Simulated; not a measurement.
input.yaml

```yaml
crystal:
  lattice:
    - [6.30355806, 1.0e-10, 0.0]
    - [-3.1517790301, 5.4590414141, 0.0]
    - [0.0, 0.0, 7.9850734462]
  atoms:
    - { symbol: V, position: [0.0, 0.0, 0.0] }
    - { symbol: V, position: [0.0, 0.5, 0.0] }
    - { symbol: V, position: [0.5, 0.0, 0.0] }
    - { symbol: V, position: [0.5, 0.5, 0.0] }
    - { symbol: S, position: [0.3356508415, 0.1678254208, 0.8157455976] }
    - { symbol: S, position: [0.3333333333, 0.6666666667, 0.8142090659] }
    - { symbol: S, position: [0.8321745792, 0.1678254208, 0.8157455976] }
    - { symbol: S, position: [0.8321745792, 0.6643491585, 0.8157455976] }
    - { symbol: S, position: [0.1678254208, 0.3356508415, 0.1842544024] }
    - { symbol: S, position: [0.1678254208, 0.8321745792, 0.1842544024] }
    - { symbol: S, position: [0.6666666667, 0.3333333333, 0.1857909341] }
    - { symbol: S, position: [0.6643491585, 0.8321745792, 0.1842544024] }
    - { symbol: K, position: [0.0, 0.0, 0.5] }
basis:
  ecutwfc: 420
kpoints:
  mp_grid: { grid: [6, 6, 4] }
hamiltonian:
  xc: pbe
  dispersion: d3bj
scf:
  occupations: { method: gaussian, width: 0.1 }
output:
  forces: true
  stress: true
  eigenvalues: true
relax:
  adjacent_minimum: "off"
  f_tol: 0.025
  max_steps: 70
  cell: { stress_tol: 0.12 }
```

Command:
```bash
dft run input.yaml --threads 2 --pin off --max-ram 5120MiB --backend cpu --events-out ev --progress --plain --runs-dir out
```

All numbers below come from DFT PBE+D3(BJ), scalar-relativistic, plane waves, PAW.

Part of what the program printed, abridged:

```
Pseudopotentials: kind: paw
Pseudopotential: V, paw, valence charge 13, recommended cutoff 420 eV (normal)
Pseudopotential: S, paw, valence charge 6, recommended cutoff 420 eV (normal)
Pseudopotential: K, paw, valence charge 9, recommended cutoff 420 eV (normal)
Functional definition: PBE
Crystal: 13 atoms, lattice volume = 274.777 Å³
Basis set: ecut = 420 eV, 5355 PW (Γ), exchange–correlation on 90×90×108 points (8 copies of the dense FFT grid, shifted against one another)
Bands: 68, of which v1, the nominal top of the filled ones, is band 55 counted from 1 (54 counted from 0)
Symmetry: 12 space group operations
Space group: P-3m1 (ITA 164), of the structure as read, at distance tolerance 6.5e-5 Å
k-points: 24 of 144
Initial density: superposition of atomic densities (neutral atoms: chi_scale 0, normalization atom), corrected by the library's trained network
Initial wavefunctions: pseudopotential atomic-orbital guess
Functional: x = pbe(κ = 0.804, μ = 0.21951497), c = pbe(β = 0.06672455)
SCF iter   1: F=—  HF=-20421.282661 eV  |F-HF|=—  |Δ(HF+E_count)|=         —  Δρ=7.37e-3  dr2=1.88e-1  ethr=1.77e-3  ⟨swp⟩=6.0  Hψ=6089  notcnv=0
SCF iter   2: F=—  HF=-20421.284802 eV  |F-HF|=—  |Δ(HF+E_count)|=   2.14e-3  Δρ=5.00e-3  dr2=7.57e-2  ethr=1.73e-4  ⟨swp⟩=2.0  Hψ=2792  notcnv=0  defer=96
SCF iter   3: F=—  HF=-20421.270153 eV  |F-HF|=—  |Δ(HF+E_count)|=   1.46e-2  Δρ=1.48e-3  dr2=7.51e-3  ethr=6.95e-5  ⟨swp⟩=2.0  Hψ=2520  notcnv=0  defer=96
SCF iter   4: F=—  HF=-20421.269353 eV  |F-HF|=—  |Δ(HF+E_count)|=   8.00e-4  Δρ=3.48e-4  dr2=4.93e-4  ethr=6.89e-6  ⟨swp⟩=2.0  Hψ=1980  notcnv=0  defer=96
SCF iter   5: F=—  HF=-20421.269325 eV  |F-HF|=—  |Δ(HF+E_count)|=   2.75e-5  Δρ=6.90e-5  dr2=1.76e-5  ethr=4.52e-7  ⟨swp⟩=2.2  Hψ=2304  notcnv=0  defer=96
SCF iter   6: F=—  HF=-20421.269649 eV  |F-HF|=—  |Δ(HF+E_count)|=   3.24e-4  Δρ=2.30e-5  dr2=2.87e-6  ethr=1.62e-8  ⟨swp⟩=1.9  Hψ=1971  notcnv=0  defer=96
SCF iter   7: F=—  HF=-20421.269649 eV  |F-HF|=—  |Δ(HF+E_count)|=   7.79e-8  Δρ=6.80e-6  dr2=1.85e-7  ethr=2.64e-9  ⟨swp⟩=2.2  Hψ=1990  notcnv=0  defer=96
SCF iter   8: F=-20421.269649 eV  HF=-20421.269649 eV  |F-HF|=5.70e-9  |Δ(HF+E_count)|=   9.63e-9  Δρ=1.44e-6  dr2=9.55e-9  ethr=9.17e-11  ⟨swp⟩=9.3  Hψ=6486  notcnv=0
SCF 1 converged in 8 iterations: F = -20421.269649 eV  dr2 = 9.55e-9
relax step   1: F+E_penalty+E_count = -20421.26964916 eV  Δ(F+E_penalty+E_count) = +0.000e0 eV  max|allowed force component| = 1.544e-2 eV/Å  Δτ_max = 0.0000 Å  P = +0.000 GPa  Ω = 274.777 Å³  (8 SCF iters, dr2 threshold 1.00e-7 eV, accepted)
Initial density: handed on by an earlier stage of this run
Initial wavefunctions: pseudopotential atomic-orbital guess (no wavefunctions were taken with the density)
SCF iter   1: F=—  HF=-20421.269327 eV  |F-HF|=—  |Δ(HF+E_count)|=         —  Δρ=1.63e-6  dr2=8.97e-9  ethr=1.20e-7  ⟨swp⟩=4.3  Hψ=11679  notcnv=0
SCF iter   2: F=—  HF=-20421.269649 eV  |F-HF|=—  |Δ(HF+E_count)|=   3.23e-4  Δρ=1.66e-6  dr2=8.49e-9  ethr=8.23e-12  ⟨swp⟩=3.4  Hψ=4236  notcnv=0
SCF iter   3: F=—  HF=-20421.269649 eV  |F-HF|=—  |Δ(HF+E_count)|=   1.98e-9  Δρ=6.39e-7  dr2=8.70e-10  ethr=7.79e-12  ⟨swp⟩=2.0  Hψ=2282  notcnv=0
SCF iter   4: F=-20421.269649 eV  HF=-20421.269649 eV  |F-HF|=1.75e-10  |Δ(HF+E_count)|=  2.29e-10  Δρ=2.87e-7  dr2=2.43e-10  ethr=1.00e-12  ⟨swp⟩=6.2  Hψ=6215  notcnv=0
SCF 2 converged in 4 iterations: F = -20421.269649 eV  dr2 = 2.43e-10
SCF converged after 4 iterations
Free energy (F): -20421.269649 eV
Harris-Foulkes:  -20421.269649 eV  (|F-HF|=1.75e-10)
Internal energy: -20421.230427 eV  (E = F + TS)
E sigma→0 (E₀):  -20421.250038 eV
Entropy (-TS):   -0.039222 eV (-3.017 meV/atom)
Fermi energy:    7.079895 eV
--- Per-component energies (eV) ---
  E_band       = -1195.550936
  E_kinetic    = 2463.814909
  E_local      = -13048.489755  (includes V_loc(G=0)·N_el)
  E_nonlocal   = 52.999522
  E_hartree    = 5862.177907
  E_xc         = -1439.412150
  E_vxc        = -1533.436885  (∫ρ·V_xc dr)
  E_paw        = -10032.402217  (= ΣΔE_a)
  E_vpaw       = -854.795503  (= ΣTr[D̂ρ^β])
  E_aug_tail   = 0.001069  (compensation charges beyond the density's cutoff)
  E_ewald      = -4275.345361
  E_disp       = -4.574351  (pairwise vdW)
  E_smearing   = -0.039222  (= −TS)
--- Forces (eV/Å), atoms counted from 1 ---
  atom   1  V      0.00000000     0.00000000     0.00000000
  atom   2  V      0.00000000     0.00000000     0.00000000
  atom   3  V      0.00000000     0.00000000     0.00000000
  atom   4  V      0.00000000     0.00000000     0.00000000
  atom   5  S     -0.00651286    -0.00376020     0.01361119
  atom   6  S      0.00000000     0.00000000     0.01543889
  atom   7  S      0.00651286    -0.00376020     0.01361119
  atom   8  S      0.00000000     0.00752040     0.01361119
  atom   9  S      0.00000000    -0.00752040    -0.01361119
  atom  10  S     -0.00651286     0.00376020    -0.01361119
  atom  11  S      0.00000000     0.00000000    -0.01543889
  atom  12  S      0.00651286     0.00376020    -0.01361119
  atom  13  K      0.00000000     0.00000000     0.00000000
--- Stress (GPa, compression-positive) ---
        0.003561       0.000000       0.000000
        0.000000       0.003561       0.000000
        0.000000       0.000000      -0.006491
  P = ⅓ Tr σ = 0.0002 GPa (0.002 kbar)
--- Band table (eV; the first three rows and the last of 24) ---
  k-point 0: bands = ["-57.6385", "-57.6233", "-57.6189", "-57.6189", "-31.6416", "-31.6416", "-31.6370", "-31.5174", "-31.5174", "-31.5156", "-31.4789", "-31.4789", "-31.3808", "-31.3494", "-31.3494", "-31.3477", "-23.1019", "-7.6387", "-6.9860", "-6.6665", "-6.6665", "-6.1261", "-5.6264", "-5.6264", "-5.5339", "-5.3057", "-5.3057", "-5.2436", "0.6199", "0.7012", "0.7012", "1.1673", "1.8412", "1.8616", "1.8616", "3.1746", "3.1746", "3.3020", "3.9883", "4.0254", "4.0254", "4.2548", "4.2548", "4.2569", "4.2569", "4.3638", "4.6550", "5.6980", "5.7099", "5.7099", "6.1024", "6.1024", "6.1565", "6.9051", "6.9507", "6.9507", "7.4214", "7.4214", "8.0858", "8.0858", "8.0880", "8.6327", "8.6327", "8. ...
  k-point 1: bands = ["-57.6385", "-57.6233", "-57.6189", "-57.6189", "-31.6416", "-31.6416", "-31.6370", "-31.5174", "-31.5174", "-31.5156", "-31.4789", "-31.4789", "-31.3808", "-31.3494", "-31.3494", "-31.3477", "-23.1019", "-7.6931", "-6.8341", "-6.6695", "-6.6695", "-6.2406", "-5.6025", "-5.6025", "-5.5131", "-5.3277", "-5.3277", "-5.2576", "0.6458", "0.7079", "0.7079", "1.2438", "1.7851", "1.8512", "1.8512", "3.2017", "3.2017", "3.3235", "3.9876", "4.0265", "4.0265", "4.2215", "4.2215", "4.2552", "4.2552", "4.3661", "4.4765", "5.7001", "5.7048", "5.7048", "6.1132", "6.1132", "6.1450", "6.9510", "6.9510", "7.0454", "7.4182", "7.4182", "8.0858", "8.0858", "8.0880", "8.6400", "8.6400", "8. ...
  k-point 2: bands = ["-57.6385", "-57.6234", "-57.6189", "-57.6189", "-31.6416", "-31.6416", "-31.6370", "-31.5174", "-31.5174", "-31.5156", "-31.4789", "-31.4789", "-31.3808", "-31.3494", "-31.3494", "-31.3477", "-23.1019", "-7.7368", "-6.6725", "-6.6725", "-6.5724", "-6.4737", "-5.5743", "-5.5743", "-5.4934", "-5.3541", "-5.3541", "-5.2723", "0.6710", "0.7146", "0.7146", "1.3359", "1.7207", "1.8410", "1.8410", "3.2302", "3.2302", "3.3448", "3.9869", "4.0300", "4.0300", "4.1824", "4.1824", "4.2293", "4.2551", "4.2551", "4.4495", "5.7012", "5.7012", "5.7021", "6.1227", "6.1227", "6.1332", "6.9513", "6.9513", "7.1659", "7.4151", "7.4151", "8.0859", "8.0859", "8.0880", "8.6462", "8.6471", "8. ...
  k-point 23: bands = ["-57.6311", "-57.6254", "-57.6254", "-57.6177", "-31.5914", "-31.5914", "-31.5726", "-31.5726", "-31.5716", "-31.5115", "-31.5115", "-31.5079", "-31.3616", "-31.3616", "-31.3594", "-31.3449", "-23.1018", "-7.0237", "-6.6903", "-6.6903", "-6.4926", "-6.4926", "-6.1115", "-5.8896", "-5.8028", "-5.8028", "-5.2052", "-5.2052", "1.9652", "1.9652", "2.1082", "2.2477", "2.3530", "2.3530", "2.4779", "2.4779", "2.5517", "3.1268", "3.1268", "3.1747", "3.3805", "3.8163", "3.8163", "4.3507", "4.3507", "4.3703", "4.3893", "4.3893", "4.3948", "5.2531", "5.2531", "5.2616", "7.1216", "7.1216", "7.1239", "7.6911", "7.6911", "7.6977", "7.9838", "7.9838", "8.0458", "8.4433", "8.4433", "8 ...
--- Relaxed structure (1 steps of the walk, 1 accepted, 1 SCFs on fresh bases) ---
  F+E_penalty+E_count = -20421.26964916 eV   max|allowed force component| = 1.544e-2 eV/Å   (the final SCF, on the basis selected at the relaxed cell)
  cell:  # Å, volume = 274.7774 Å³
    - [6.30355805, 0.0, 0.0]
    - [-3.15177903, 5.45904141, 0.0]
    - [0.0, 0.0, 7.9850734462]
  atoms:
    - { symbol: V, position: [0.0, 0.0, 0.0] }
    - { symbol: V, position: [0.0, 0.5, 0.0] }
    - { symbol: V, position: [0.5, 0.0, 0.0] }
    - { symbol: V, position: [0.5, 0.5, 0.0] }
    - { symbol: S, position: [0.33565084, 0.16782542, 0.81574559] }
    - { symbol: S, position: [0.33333333, 0.66666666, 0.81420906] }
    - { symbol: S, position: [0.83217457, 0.16782542, 0.81574559] }
    - { symbol: S, position: [0.83217457, 0.66434915, 0.81574559] }
    - { symbol: S, position: [0.16782542, 0.33565084, 0.18425440] }
    - { symbol: S, position: [0.16782542, 0.83217457, 0.18425440] }
    - { symbol: S, position: [0.66666666, 0.33333333, 0.1857909341] }
    - { symbol: S, position: [0.66434915, 0.83217457, 0.18425440] }
    - { symbol: K, position: [0.0, 0.0, 0.50000000] }
```

The relaxation met its thresholds.

Time: 24 s on 2 threads of INTEL(R) XEON(R) PLATINUM 8581C CPU @ 2.10GHz (Emerald Rapids), with other jobs on the host, peak memory 0.84 GiB.

Spin polarisation was left out, and a magnetic state may lie lower.